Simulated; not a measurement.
The following input was run with an electronic-structure code.

```yaml
crystal:
  lattice:
    - [1.4957615863, 0.8635783545, 5.2288598554]
    - [-1.4957615863, 0.8635783545, 5.2288598554]
    - [0.0, -1.727156709, 5.2288598554]
  atoms:
    - { symbol: Na, position: [0.5, 0.5, 0.5] }
    - { symbol: Ni, position: [0.0, 0.0, 0.0], spin: 2.0 }
    - { symbol: O, position: [0.270077832, 0.270077832, 0.270077832] }
    - { symbol: O, position: [0.729922168, 0.729922168, 0.729922168] }
basis:
  ecutwfc: 500
kpoints:
  mp_grid: { grid: [18, 18, 18] }
  band_path:
    path:
      - [[0.0, 0.0, 0.0], [0.5, 0.5, 0.5], [0.81514896, 0.18485104, 0.5]]
      - [[0.5, -0.18485104, 0.18485104], [0.5, 0.0, 0.0], [0.0, 0.0, 0.0], [0.34242552, -0.34242552, 0.0]]
      - [[0.65757448, 0.0, 0.34242552], [0.5, 0.0, 0.5], [0.0, 0.0, 0.0]]
    npoints: 14
hamiltonian:
  xc: r2scan
scf:
  occupations: { method: gaussian, width: 0.1 }
  n_extra_bands: 10
output:
  forces: true
  stress: true
  eigenvalues: true
  populations: true
  dos: { projected: true, de: 0.02, nscf_kmesh: { grid: [27, 27, 27] } }
  bader: true
  write_density: true
  write_potential: true
  elf: true
  volumetric_format: npy
magnetization:
  spin_polarized: true
```

Launched with
```bash
dft run input.yaml --threads 1 --pin off --max-ram 2560MiB --backend cpu --events-out ev --progress --plain --runs-dir out
```

Level of theory: DFT r2SCAN, scalar-relativistic, plane waves, PAW.

Part of what the program printed, abridged:

```
scf.n_extra_bands = 10 over 20 filled bands (N_el = 39.0): the run solves 30 bands
Pseudopotentials: kind: paw
Pseudopotential: Na, paw, valence charge 9, recommended cutoff 500 eV (meta_gga)
Pseudopotential: Ni, paw, valence charge 18, recommended cutoff 500 eV (meta_gga)
Pseudopotential: O, paw, valence charge 6, recommended cutoff 500 eV (meta_gga)
Functional definition: r2SCAN
Crystal: 4 atoms, lattice volume = 40.525 Å³
Basis set: ecut = 500 eV, 1051 PW (Γ), FFT grids on a1−a2, a2, −a2+a3, exchange–correlation on 96×180×96 points (64 copies of the dense FFT grid, shifted against one another)
Bands: 30, of which v1, the nominal top of the filled ones, is band 20 counted from 1 (19 counted from 0)
Symmetry: 12 space group operations
Space group: R-3m (ITA 166), of the structure as read, at distance tolerance 3.4e-5 Å
Magnetic group: BNS 166.97 (UNI 1327), of the structure as read, at distance tolerance 3.4e-5 Å
k-points: 580 of 5832
Initial density: superposition of atomic densities (chi_scale 0.1, normalization cell, long waves kept (reshape's long-wave potential 0.12 eV rms))
Starting moments: Σ|m| = 2 μB on 1 of 4 sites
Initial wavefunctions: pseudopotential atomic-orbital guess
Functional: x = r2scan, c = r2scan; τ floored in thin density (d = 2e-4 eV/Å³)
SCF iter   1: F=—  HF=-8470.374751 eV  |F-HF|=—  |Δ(HF+E_count)|=         —  Δρ=1.05e-1 (↑5.30e-2 ↓1.05e-1) dr2=5.55e0  dr2_τ=1.62e-2  dr2_m=4.86e-1  M=1.571 μB ∫|m|=1.588 μB  β_m=1.00  ethr=3.10e-3  ⟨swp⟩=5.2  Hψ=143007  notcnv=0  defer=299
Mixer restart at iter 1: flushing history
spin=Collinear: Kerker preconditioning applied to the charge; magnetization (m = ρ↑ − ρ↓) channel mixes plain (no charge-response kernel on spin).
SCF iter   2: F=—  HF=-8470.591923 eV  |F-HF|=—  |Δ(HF+E_count)|=   2.17e-1  Δρ=3.85e-2 (↑3.63e-2 ↓3.85e-2) dr2=1.37e0  dr2_τ=2.12e-2  dr2_m=8.72e-3  M=1.512 μB ∫|m|=1.606 μB  β_m=1.00  ethr=3.10e-3  ⟨swp⟩=2.8  Hψ=75869  notcnv=0  defer=5036  κ⁻¹=1.0e0(r=1)
SCF iter   3: F=—  HF=-8470.924847 eV  |F-HF|=—  |Δ(HF+E_count)|=   3.33e-1  Δρ=2.88e-2 (↑2.41e-2 ↓2.88e-2) dr2=6.46e-1  dr2_τ=7.28e-3  dr2_m=4.49e-2  M=1.301 μB ∫|m|=1.496 μB  β_m=1.00  ethr=3.10e-3  ⟨swp⟩=2.0  Hψ=48079  notcnv=0  defer=5047  κ⁻¹=7.2e-2(r=2)
SCF iter   4: F=—  HF=-8471.132802 eV  |F-HF|=—  |Δ(HF+E_count)|=   2.08e-1  Δρ=1.85e-2 (↑1.59e-2 ↓1.85e-2) dr2=2.55e-1  dr2_τ=2.31e-3  dr2_m=3.81e-2  M=1.016 μB ∫|m|=1.337 μB  β_m=1.00  ethr=1.66e-3  ⟨swp⟩=2.2  Hψ=45907  notcnv=0  defer=5017  κ⁻¹=1.3e-2(r=3)
SCF iter   5: F=—  HF=-8471.153633 eV  |F-HF|=—  |Δ(HF+E_count)|=         —  Δρ=2.25e-2 (↑1.66e-2 ↓2.25e-2) dr2=8.65e-2  dr2_τ=3.00e-3  dr2_m=1.24e-1  M=1.000 μB ∫|m|=1.268 μB  β_m=0.53  ethr=6.54e-4  ⟨swp⟩=2.6  Hψ=72125  notcnv=0  defer=5250
Mixer restart at iter 5: flushing history
SCF iter   6: F=—  HF=-8471.300311 eV  |F-HF|=—  |Δ(HF+E_count)|=   1.47e-1  Δρ=1.08e-2 (↑8.24e-3 ↓1.08e-2) dr2=5.06e-2  dr2_τ=6.47e-4  dr2_m=2.53e-2  M=1.000 μB ∫|m|=1.250 μB  β_m=1.00  ethr=2.22e-4  ⟨swp⟩=2.0  Hψ=62663  notcnv=0  defer=5252  κ⁻¹=1.0e0(r=1)
SCF iter   7: F=—  HF=-8471.356412 eV  |F-HF|=—  |Δ(HF+E_count)|=   5.61e-2  Δρ=2.86e-3 (↑2.86e-3 ↓2.60e-3) dr2=2.71e-2  dr2_τ=9.87e-5  dr2_m=2.07e-4  M=1.000 μB ∫|m|=1.224 μB  β_m=1.00  ethr=1.30e-4  ⟨swp⟩=2.0  Hψ=62918  notcnv=0  defer=5214  κ⁻¹=2.0e-2(r=2)
SCF iter   8: F=—  HF=-8471.358103 eV  |F-HF|=—  |Δ(HF+E_count)|=   1.69e-3  Δρ=1.53e-3 (↑1.47e-3 ↓1.53e-3) dr2=1.31e-2  dr2_τ=2.80e-5  dr2_m=2.11e-5  M=1.000 μB ∫|m|=1.207 μB  β_m=1.00  ethr=6.96e-5  ⟨swp⟩=1.6  Hψ=36373  notcnv=0  defer=5227  κ⁻¹=1.6e-2(r=3)
SCF iter   9: F=—  HF=-8471.356565 eV  |F-HF|=—  |Δ(HF+E_count)|=   1.54e-3  Δρ=1.73e-3 (↑1.73e-3 ↓1.37e-3) dr2=3.52e-3  dr2_τ=2.26e-5  dr2_m=5.06e-5  M=1.000 μB ∫|m|=1.186 μB  β_m=1.00  ethr=3.37e-5  ⟨swp⟩=2.6  Hψ=56899  notcnv=0  defer=5197  κ⁻¹=2.1e-3(r=4)
SCF iter  10: F=—  HF=-8471.356699 eV  |F-HF|=—  |Δ(HF+E_count)|=   1.33e-4  Δρ=9.33e-4 (↑8.14e-4 ↓9.33e-4) dr2=7.68e-4  dr2_τ=9.53e-6  dr2_m=2.09e-5  M=1.000 μB ∫|m|=1.183 μB  β_m=1.00  ethr=9.03e-6  ⟨swp⟩=2.6  Hψ=56277  notcnv=0  defer=5190  κ⁻¹=4.9e-4(r=5)
SCF iter  11: F=—  HF=-8471.356949 eV  |F-HF|=—  |Δ(HF+E_count)|=   2.50e-4  Δρ=3.77e-4 (↑3.77e-4 ↓3.59e-4) dr2=1.18e-4  dr2_τ=2.33e-6  dr2_m=2.65e-6  M=1.000 μB ∫|m|=1.183 μB  β_m=1.00  ethr=1.97e-6  ⟨swp⟩=2.4  Hψ=54197  notcnv=0  defer=5185  κ⁻¹=2.6e-4(r=6)
SCF iter  12: F=—  HF=-8471.356978 eV  |F-HF|=—  |Δ(HF+E_count)|=   2.95e-5  Δρ=2.81e-4 (↑1.94e-4 ↓2.81e-4) dr2=4.18e-5  dr2_τ=7.87e-7  dr2_m=2.39e-6  M=1.000 μB ∫|m|=1.184 μB  β_m=1.00  ethr=3.01e-7  ⟨swp⟩=2.5  Hψ=52286  notcnv=0  defer=5178  κ⁻¹=1.2e-4(r=7)
SCF iter  13: F=—  HF=-8471.357060 eV  |F-HF|=—  |Δ(HF+E_count)|=   8.15e-5  Δρ=1.86e-4 (↑1.38e-4 ↓1.86e-4) dr2=2.71e-5  dr2_τ=2.09e-7  dr2_m=4.47e-7  M=1.000 μB ∫|m|=1.185 μB  β_m=1.00  ethr=1.07e-7  ⟨swp⟩=2.1  Hψ=54115  notcnv=0  defer=5178  κ⁻¹=8.3e-6(r=8)
SCF iter  14: F=—  HF=-8471.357076 eV  |F-HF|=—  |Δ(HF+E_count)|=   1.67e-5  Δρ=1.15e-4 (↑1.03e-4 ↓1.15e-4) dr2=1.15e-5  dr2_τ=1.66e-7  dr2_m=2.45e-7  M=1.000 μB ∫|m|=1.185 μB  β_m=1.00  ethr=6.96e-8  ⟨swp⟩=1.6  Hψ=37629  notcnv=0  defer=5178  κ⁻¹=1.6e-5(r=8)
SCF iter  15: F=—  HF=-8471.357106 eV  |F-HF|=—  |Δ(HF+E_count)|=   3.00e-5  Δρ=4.60e-5 (↑4.09e-5 ↓4.60e-5) dr2=3.52e-6  dr2_τ=1.44e-8  dr2_m=1.50e-8  M=1.000 μB ∫|m|=1.187 μB  β_m=1.00  ethr=2.95e-8  ⟨swp⟩=2.0  Hψ=57524  notcnv=0  defer=5178  κ⁻¹=1.1e-5(r=8)
SCF iter  16: F=—  HF=-8471.357106 eV  |F-HF|=—  |Δ(HF+E_count)|=   8.93e-7  Δρ=4.31e-5 (↑4.09e-5 ↓4.31e-5) dr2=1.06e-6  dr2_τ=7.15e-9  dr2_m=1.08e-8  M=1.000 μB ∫|m|=1.187 μB  β_m=1.00  ethr=9.02e-9  ⟨swp⟩=2.9  Hψ=56401  notcnv=0  defer=5176  κ⁻¹=1.5e-5(r=8)
SCF iter  17: F=—  HF=-8471.357107 eV  |F-HF|=—  |Δ(HF+E_count)|=   1.07e-6  Δρ=1.74e-5 (↑1.21e-5 ↓1.74e-5) dr2=1.48e-7  dr2_τ=1.47e-9  dr2_m=5.05e-9  M=1.000 μB ∫|m|=1.187 μB  β_m=1.00  ethr=2.73e-9  ⟨swp⟩=2.2  Hψ=57156  notcnv=0  defer=5176  κ⁻¹=1.6e-5(r=8)
SCF iter  18: F=-8471.357107 eV  HF=-8471.357107 eV  |F-HF|=1.79e-7  |Δ(HF+E_count)|=   1.84e-8  Δρ=8.11e-6 (↑8.11e-6 ↓7.92e-6) dr2=2.16e-8  dr2_τ=8.85e-10  dr2_m=7.20e-10  M=1.000 μB ∫|m|=1.187 μB  ethr=2.56e-10  ⟨swp⟩=11.9  Hψ=254188  notcnv=0
SCF 1 converged in 18 iterations: F = -8471.357107 eV  dr2 = 2.16e-8
this state was not tested for a lower state beside it, because the mixer in use, unlike msr1, does not test its closes by its own steps (another_mixer; see scf.mixing.algorithm and scf.lower_state_search)
SCF converged after 18 iterations
Magnetization: 1.0000 μB (20.0000 up, 19.0000 down)
Absolute magnetization: 1.1915 μB (∫|ρ↑−ρ↓|, with the PAW one-centre terms)
Spin contamination: 0.0815 ħ² per cell (⟨S²⟩ above its minimum at these occupations)
Per-site moments (μB) at R_I (Å): [(0.00529852, 0.97741590), (0.96860631, 0.82165765), (-0.00304370, 0.82165765), (-0.00304370, 0.82165765)]
Free energy (F): -8471.357107 eV
Harris-Foulkes:  -8471.357107 eV  (|F-HF|=1.79e-7)
Internal energy: -8471.347797 eV  (E = F + TS)
E sigma→0 (E₀):  -8471.352452 eV
Entropy (-TS):   -0.009310 eV (-2.328 meV/atom)
Fermi energy:    9.047397 eV
--- Per-component energies (eV) ---
  E_band       = -644.990837
  E_kinetic    = 747.237056
  E_local      = -6330.700688  (includes V_loc(G=0)·N_el)
  E_nonlocal   = 849.180224
  E_hartree    = 2559.955346
  E_xc         = -261.592870
  E_vxc        = -381.543272  (∫ρ·V_xc dr)
  E_paw        = -2226.217562  (= ΣΔE_a)
  E_vpaw       = -675.551498  (= ΣTr[D̂ρ^β])
  E_aug_tail   = 0.002370  (compensation charges beyond the density's cutoff)
  E_vtau       = 26.463834  (kinetic-family band-sum trace: ∫τ·v_τ [+ j·A + Jᵃ·Aᵃ] dr)
  E_ewald      = -3808.821454
  E_core_change = -0.390218  (= ΣΔE_core)
  E_smearing   = -0.009310  (= −TS)
--- Forces (eV/Å), atoms counted from 1 ---
  atom   1  Na     0.00000000     0.00000000     0.00000000
  atom   2  Ni     0.00000000     0.00000000     0.00000000
  atom   3  O      0.00000000     0.00000000     0.05162395
  atom   4  O      0.00000000     0.00000000    -0.05162395
--- Stress (GPa, compression-positive) ---
       -6.298905       0.000000       0.000000
        0.000000      -6.298905       0.000000
        0.000000       0.000000      -3.763039
  P = ⅓ Tr σ = -5.4536 GPa (-54.536 kbar)
--- Band table (eV; the first three rows and the last of 1160) ---
  k-point 0 ↑: bands = ["-99.4776", "-58.3983", "-58.3983", "-58.2137", "-43.9098", "-14.4003", "-14.2610", "-14.2610", "-11.0564", "-9.3895", "2.8432", "3.5216", "3.5216", "6.3978", "6.3978", "7.0552", "7.2804", "7.2804", "7.4360", "9.6907", "9.6907", "13.2003", "17.3110", "19.3587", "25.9913", "25.9913", "27.4015", "27.6804", "27.6804", "28.7891"]
  k-point 1 ↑: bands = ["-99.4776", "-58.3989", "-58.3984", "-58.2136", "-43.9091", "-14.3970", "-14.2697", "-14.2625", "-11.0243", "-9.3918", "2.8873", "3.5036", "3.5383", "6.2863", "6.3247", "7.0874", "7.1318", "7.3323", "7.5273", "9.5922", "9.6693", "13.3564", "17.4405", "19.4079", "25.6070", "26.0824", "26.5111", "27.6889", "28.3093", "28.8430"]
  k-point 2 ↑: bands = ["-99.4775", "-58.4006", "-58.3988", "-58.2134", "-43.9072", "-14.3874", "-14.2946", "-14.2668", "-10.9311", "-9.3986", "3.0134", "3.4592", "3.5863", "5.9341", "6.1577", "6.9286", "7.1982", "7.4325", "7.6023", "9.3202", "9.6147", "13.7833", "17.7849", "19.5530", "24.7577", "25.4748", "26.3422", "27.7106", "28.4723", "29.0500"]
  k-point 579 ↓: bands = ["-97.5769", "-56.5538", "-56.5184", "-56.5184", "-43.9049", "-14.4243", "-14.2551", "-14.2551", "-10.8288", "-9.6211", "3.6527", "4.5303", "4.5303", "6.1032", "7.1142", "7.1142", "7.1227", "7.1227", "8.1094", "11.4257", "11.4257", "15.2523", "16.0244", "19.1749", "25.9639", "25.9758", "25.9758", "29.3350", "29.3350", "29.7694"]
--- Löwdin populations: 4 sites ---
  site symbol q [e]    m [muB]
     0     Na      8.2568     0.0119
     1     Ni     16.7354     0.9518
     2      O      6.9271     0.0153
     3      O      6.9271     0.0153
  spilling = 0.003936 (of n_electrons = 39.000000)
--- Bader charges: 4 sites ---
  site symbol charge [e]  shift [e]    m [muB]
     0     Na      0.8611     0.0007     0.0087
     1     Ni      1.3879     0.0094     0.9898
     2      O     -1.1245     0.0043     0.0008
     3      O     -1.1245     0.0043     0.0008
  estimated error of the sums over rays = 4.2e-4 e
```

Self-consistency was reached.

The run took 7.9 min on 1 thread of Arm Neoverse V2, with other jobs on the host, peak memory 2.4 GiB.

The state reached may not be the lowest one. The cell holds one magnetic atom, so it can only be ferromagnetic; an antiferromagnetic order may lie lower.